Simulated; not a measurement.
Input file of a DFT run on VAu4 with the program:

```yaml
crystal:
  lattice:
    - [0.0, 6.4040902348, 0.0]
    - [6.4040902348, 0.0, 0.0]
    - [6.4040902348, 6.4040902348, -3.9754107545]
  atoms:
    - { symbol: Au, position: [0.3956608979, 0.2044946136, 0.0] }
    - { symbol: Au, position: [0.6043390799, 0.7955053068, 0.5] }
    - { symbol: Au, position: [0.7955053068, 0.3956609201, 0.5] }
    - { symbol: Au, position: [0.2044946136, 0.6043391021, 0.0] }
    - { symbol: V, position: [1.0, 0.0, 0.0], spin: 2.33 }
    - { symbol: Au, position: [0.3956609201, 0.2044946932, 0.5] }
    - { symbol: Au, position: [0.6043391021, 0.7955053864, 0.0] }
    - { symbol: Au, position: [0.7955053864, 0.3956608979, 0.0] }
    - { symbol: Au, position: [0.2044946932, 0.6043390799, 0.5] }
    - { symbol: V, position: [1.0, 0.0, 0.5], spin: -2.33 }
basis:
  ecutwfc: 420
  ecutrho_ratio: 4
kpoints:
  mp_grid: { grid: [8, 8, 4] }
hamiltonian:
  xc: pbe
scf:
  occupations: { method: gaussian, width: 0.05 }
output:
  forces: true
  stress: true
  eigenvalues: true
  populations: true
magnetization:
  spin_polarized: true
relax:
  f_tol: 0.01
  max_steps: 40
  cell: { stress_tol: 0.1, fix: [volume] }
```

Launched as:
```sh
dft run input.yaml --threads 4 --pin off --max-ram 7168MiB --backend cpu --events-out ev --progress --plain --runs-dir out
```

The chain of runs began from a structure of the Materials Project database, expanded in volume; all values here are this work's own. Such entries can be computed or ordered models and not known phases.

Question: Predict the main results.

Answer: Energy lowered by 0.0 meV/atom, pressure 9.3 GPa, gap on the mesh zero (metallic), site spin moments V 2.08, -2.08 μB (PBE, scalar-relativistic).

What the program printed, in part:

```
Pseudopotentials: kind: paw
Pseudopotential: Au, paw, valence charge 19, recommended cutoff 420 eV (normal), Au.paw
Pseudopotential: V, paw, valence charge 13, recommended cutoff 420 eV (normal), V.paw
Crystal: 10 atoms, lattice volume = 163.041 Å³
Basis set: ecut = 420 eV, 3193 PW (Γ), exchange–correlation on 90×90×144 points (8 copies of the dense FFT grid, shifted against one another)
Bands: 110, of which v1, the nominal top of the filled ones, is band 89 counted from 1 (88 counted from 0)
Symmetry: 8 space group operations
Space group: P4/m (ITA 83), of the structure as read, at distance tolerance 5.5e-5 Å
Magnetic group: BNS 83.50 (UNI 710), of the structure as read, at distance tolerance 5.5e-5 Å
k-points: 46 of 256
Initial density: superposition of atomic densities (chi_scale 0.1, normalization cell, long waves kept (reshape's long-wave potential 0.00 eV rms))
Starting moments: Σ|m| = 4.66 μB on 2 of 10 sites
Starting magnetic order: antiferromagnet; a translation exchanges its spin sublattices: spin-degenerate at every k-point
Initial wavefunctions: pseudopotential atomic-orbital guess
Functional: x = pbe(κ = 0.804, μ = 0.21951), c = pbe(β = 0.06672)
```

SCF trace (energy estimate counted from the last row; the run made several SCF loops, for ionic steps, more bands or searches for a lower state, numbered loop.iteration):
```
iteration   ΔE (eV)  density residual (eV)
      1.1    -9.423                 8.60e1
      1.2    -5.127                 3.08e1
      1.3    -0.084                 2.47e0
      1.4     0.323                5.93e-1
      1.5     0.034                2.34e-1
      1.6   2.6e-03                1.46e-2
      1.7  -6.6e-04                2.19e-3
      1.8  -1.0e-04                1.09e-3
      1.9   1.9e-04                4.42e-4
     1.10   5.0e-05                2.77e-4
     1.11   4.9e-05                1.14e-5
     1.12   4.9e-05                1.73e-6
     1.13   4.8e-05                3.33e-7
        …         …                      …
      3.9   4.0e-06               9.56e-11
      4.1     0.000               4.88e-11
      4.2     0.000               3.51e-11
      4.3     0.000               9.16e-11
```

```
SCF converged after 3 iterations
Magnetization:  0.0000 μB (89.0000 up, 89.0000 down)
Absolute magnetization: 5.0826 μB (∫|ρ↑−ρ↓|, with the PAW one-centre terms)
Per-site moments (μB) at R_I (Å): [(-0.02042, 1.15037), (0.02042, 1.15037), (0.02042, 1.15037), (-0.02042, 1.15037), (2.07743, 1.16535), (0.02042, 1.15037), (-0.02042, 1.15037), (-0.02042, 1.15037), (0.02042, 1.15037), (-2.07743, 1.16535)]
Free energy (F): -111019.412364 eV
E sigma→0 (E₀):  -111019.406255 eV
Entropy (-TS):   -0.012218 eV (-1.222 meV/atom)
Fermi energy:    20.553834 eV
--- Forces (eV/Å), atoms counted from 1 ---
  atom   1  Au     0.00009302     0.00010718     0.00000000
  atom   2  Au    -0.00008137    -0.00010172     0.00000000
  atom   3  Au     0.00010172    -0.00008137     0.00000000
  atom   4  Au    -0.00010718     0.00009302     0.00000000
  atom   5  V      0.00000000     0.00000000     0.00000000
  atom   6  Au     0.00008137     0.00010172     0.00000000
  atom   7  Au    -0.00009302    -0.00010718     0.00000000
  atom   8  Au     0.00010718    -0.00009302     0.00000000
  atom   9  Au    -0.00010172     0.00008137     0.00000000
  atom  10  V      0.00000000     0.00000000     0.00000000
--- Stress (GPa, compression-positive) ---
        9.322875       0.000000       0.000000
        0.000000       9.322875       0.000000
        0.000000       0.000000       9.331408
  P = ⅓ Tr σ = 9.3257 GPa (93.257 kbar)
--- Relaxed structure (3 steps of the walk, 2 accepted, 1 SCFs on fresh bases) ---
  F+E_penalty+E_count = -111019.41236386 eV   max|allowed force component| = 1.072e-4 eV/Å   (the final SCF, on the basis selected at the relaxed cell)
  cell:  # Å, volume = 163.0410 Å³
    - [0.00000, 6.40379, 0.0]
    - [6.40379, 0.00000, 0.0]
    - [6.40379, 6.40379, -3.97579]
  atoms:
    - { symbol: Au, position: [0.39574, 0.20439, 0.0] }
    - { symbol: Au, position: [0.60426, 0.79561, 0.5] }
    - { symbol: Au, position: [0.79561, 0.39574, 0.5] }
    - { symbol: Au, position: [0.20439, 0.60426, 0.0] }
    - { symbol: V, position: [1.0, 0.00000, 0.0] }
    - { symbol: Au, position: [0.39574, 0.20439, 0.5] }
    - { symbol: Au, position: [0.60426, 0.79561, 0.0] }
    - { symbol: Au, position: [0.79561, 0.39574, 0.0] }
    - { symbol: Au, position: [0.20439, 0.60426, 0.5] }
    - { symbol: V, position: [1.00000, 0.0, 0.5] }
--- Löwdin populations: 10 sites ---
  site symbol       q [e]    m [muB]
     0     Au     18.8156    -0.0168
     1     Au     18.8156     0.0168
     2     Au     18.8156     0.0168
     3     Au     18.8156    -0.0168
     4      V     12.7622     2.4180
     5     Au     18.8156     0.0168
     6     Au     18.8156    -0.0168
     7     Au     18.8156    -0.0168
     8     Au     18.8156     0.0168
     9      V     12.7622    -2.4180
```

Cost: 2.2 min on 4 threads of Arm Neoverse V2, on a shared host, peak memory 1.6 GiB.

 Scalar-relativistic only: spin–orbit splittings of the heavy atoms' levels are missing. Site moments are of spin, integrated over atomic spheres.
